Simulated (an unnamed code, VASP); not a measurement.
## Two plane-wave programs on W

The input INCAR:

```
  PREC = Accurate
  ENCUT = 600
  EDIFF = 1E-6
  ISMEAR = -1
  SIGMA = 0.05
  LREAL = F
  LASPH = T
  NELM = 80
  ALGO = Normal
  ISIF = 3
  LWAVE = F
  LCHARG = F
  METAGGA = R2SCAN
  LMIXTAU = T
  IBRION = 2
  NSW = 40
  EDIFFG = -0.005
```

File KPOINTS:

```
regular mesh
0
Gamma
  12 12 12
```

Contents of POSCAR:

```
W
1.0
   -1.5823450000      1.5823450000      1.5823450000
    1.5823450000     -1.5823450000      1.5823450000
    1.5823450000      1.5823450000     -1.5823450000
W
1
Direct
    0.0000000000      0.0000000000      0.0000000000
```

File input.yaml:

```yaml
crystal:
  lattice:
    - [-1.582345, 1.582345, 1.582345]
    - [1.582345, -1.582345, 1.582345]
    - [1.582345, 1.582345, -1.582345]
  atoms:
    - { symbol: W, position: [0.0, 0.0, 0.0] }
hamiltonian:
  xc: r2scan
  pseudopotentials: { kind: paw }
kpoints:
  mp_grid: { grid: [12, 12, 12] }
scf:
  occupations: { method: fermi_dirac, width: 0.05 }
output:
  forces: true
  stress: true
  eigenvalues: true
relax:
  f_tol: 0.01
  max_steps: 40
  cell: { stress_tol: 0.05 }
```

Alike in both runs: task relaxation of cell and atoms; functional r2SCAN; k mesh 12 × 12 × 12; occupations fermi-dirac, width 0.05 eV; no spin polarisation.

|  | VASP | unnamed code |
| --- | --- | --- |
| version | VASP 6.6.1 | unnamed code |
| potentials or method | VASP PAW PBE potentials, release 64 (W_sv) | unnamed-code PAW |
| plane-wave cutoff (eV) | 600 | 500 |
| valence electrons in the cell | 14 | 14 |

```csv
,VASP,unnamed code,unnamed code less VASP
"gap on the k mesh at the Fermi level, each at its own relaxed structure (eV)",none,none,-
relaxed volume (Å³/atom),15.98,15.92,-0.060
relaxed cell length with the largest relative difference (Å),2.749,2.745,-0.0035
energy change over the relaxation (meV/atom),-1,0,+0.8
```

A gap of «none» marks a metal or a gap that the smearing closes.

Caveats: the PAW data sets were made with another functional, which shifts forces and pressure a little (VASP); the plane-wave basis is chosen anew once the cell has moved, so the energies of steps on either side of that aren't comparable (unnamed code); the PAW data sets come from PBE, with cores solved anew for the run's functional, which leaves a small shift of forces and pressure (unnamed code). The runs have no spin-orbit coupling, so splittings on W are missing. Zero-point motion and thermal expansion aren't in these numbers.

Run times:

|  | VASP | unnamed code |
| --- | --- | --- |
| wall time | not given | 5 s |
| run on | 1 core | 2 threads |
| processor | Intel Xeon Platinum 8488C (Sapphire Rapids) | Arm Neoverse V1 |
| launch command | `mpirun -np 1 vasp_std > vasp.out` | `dft run input.yaml --threads 2 --pin off --max-ram 5632MiB --backend cpu --events-out ev --progress --plain --runs-dir out` |

Each time is that of a single run on a host shared with other jobs, which can slow it. The unnamed code's time covers its whole relaxation, of 4 steps. The unnamed code was a development build.
